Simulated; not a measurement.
**TaO2: the effect of Hubbard term**

The system is TaO2.

```
Ta O
1.0
     5.00715    0.00000    0.00000
     0.00000    5.00715    0.00000
     0.00000    0.00000    2.87610
Ta O
2 4
Direct
  0.50000 0.50000 0.00000
  0.00000 0.00000 0.50000
  0.78528 0.78528 0.00000
  0.21472 0.21472 0.00000
  0.28528 0.71472 0.50000
  0.71472 0.28528 0.50000
```

The cell comes from a database or a generator and needn't be the stable form of this composition.

Alike in all runs:

| Quantity | Value |
| --- | --- |
| Program | unnamed code |
| Task | band structure |
| Functional | PBEsol |
| Potentials or basis | built-in PAW |
| Cutoff | 420 eV (not typed: the program's choice for these potentials) |
| k mesh | 6 × 6 × 9 |
| Occupations | fermi-dirac, width 0.05 eV |
| Spin | no spin polarisation |
| Path | [["G", "X", "M", "G", "Z", "R", "A", "Z"], ["X", "R"], ["M", "A"]] |
| Points for each segment of the path | 14 |
| Hubbard projectors | ortho-atomic (the default) |
| Double counting | fll (the default) |

```csv
Hubbard term,pressure (GPa),largest force (eV/Å)
none,-8.4,0.34
Ta d U = 1 eV,?,?
Ta d U = 2 eV,-6.6,0.10
Ta d U = 3 eV,-5.2,0.07
Ta d U = 4 eV,-3.9,0.15
Ta d U = 5 eV,-3.0,0.10
Ta d U = 6 eV,-2.0,0.04
Ta d U = 8 eV,0.2,0.07
```

**Question.** What does the run with Hubbard term Ta d U = 1 eV give?

**Answer.** Pressure -7.6 GPa; largest force 0.24 eV/Å.

Worked out: A parabola through the other rows of the pressure, of slope 1.1 GPa per eV there, gives -7.4 GPa, against the run's -7.6. The largest force follows no smooth curve through the other rows.

Caveats: the PAW data sets come from PBE, with cores solved anew for the run's functional, which leaves a small shift of forces and pressure; U without spin polarisation on a metal has little footing (some runs).

Runs at the PBE level aren't shown here.

Wall time of the runs with 6 atoms in the input: PBEsol+U band structure (7 runs), 11 to 14 s each; PBEsol band structure, 11 s. They ran on 2 threads of Arm Neoverse V1. Launch command: `dft run input.yaml --threads 2 --pin off --max-ram 5632MiB --backend cpu --events-out ev --progress --plain --runs-dir out`. Each time covers all that its run computed. The hosts were shared, so the times are rough. The program was a development build.
